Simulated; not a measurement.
# Where the states of CaPd$_{2}$ lie

```xyz
3
Lattice="-1.9284 1.9284 4.5469 1.9284 -1.9284 4.5469 1.9284 1.9284 -4.5469" Properties=species:S:1:pos:R:3 pbc="T T T"
Ca    0.0000    0.0000    0.0000
Pd    0.0000    1.9284    2.2735
Pd    1.9284    0.0000    2.2735
```

Structure from Materials Project entry mp-1063133 (possibly hypothetical), not relaxed further.

Spin polarisation is left out, and whether a magnetic state lies lower isn't shown here.

Level of theory: DFT, LDA, all-electron LAPW, scalar-relativistic.

Settings: a Γ-centred 12×12×12 k mesh, Fermi–Dirac smearing of 0.08 eV, basis error target 1 meV/atom, no spin polarisation.

States per eV and cell, averaged over 0.6 eV, from -5.2 to 4.8 eV, with energies (bin centres) from the Fermi level; empty bins are left out. The partial columns, the largest 2 alone, are projections on Löwdin-orthogonalised atomic shells (those that the program's projection atoms carry: the occupied ones and, for some elements, an empty d or f shell; other empty shells have no column), summed over atoms of an element. Weights on diffuse s and p shells depend on that basis and aren't pure angular character.

```csv
E (eV),total,Pd 4d,Ca 4s
-5.0,0.14,0.02,0.10
-4.4,0.55,0.18,0.27
-3.8,2.33,1.84,0.30
-3.2,6.03,5.36,0.40
-2.6,7.32,6.70,0.36
-2.0,8.31,7.47,0.24
-1.4,5.39,5.03,0.06
-0.8,5.02,4.44,0.23
-0.2,1.80,1.08,0.19
0.4,1.31,0.40,0.20
1.0,1.24,0.10,0.15
1.6,1.33,0.07,0.19
2.2,1.74,0.06,0.17
2.8,1.44,0.07,0.05
3.4,3.40,0.14,0.03
4.0,4.35,0.10,0.02
4.6,3.29,0.08,0.02
```

Question: Which of the resolved shells contributes most within 0.3 eV of the Fermi level?

Answer: Pd 4d, with 46 % of all states there; Ca 4s follows with 14 %.

Question: Where is the centre of the filled Pd 4d states between -14 eV and the top of the filled states?

Answer: -2.13 eV from the Fermi level.

Cost: the run behind this (3 atoms in its input) took 2 min on one thread (processor not recorded). The command was `dft run input.yaml --threads 1 --pin off --max-ram 4096MiB --backend cpu --events-out ev --progress --plain --runs-dir out`. The program was a development build.
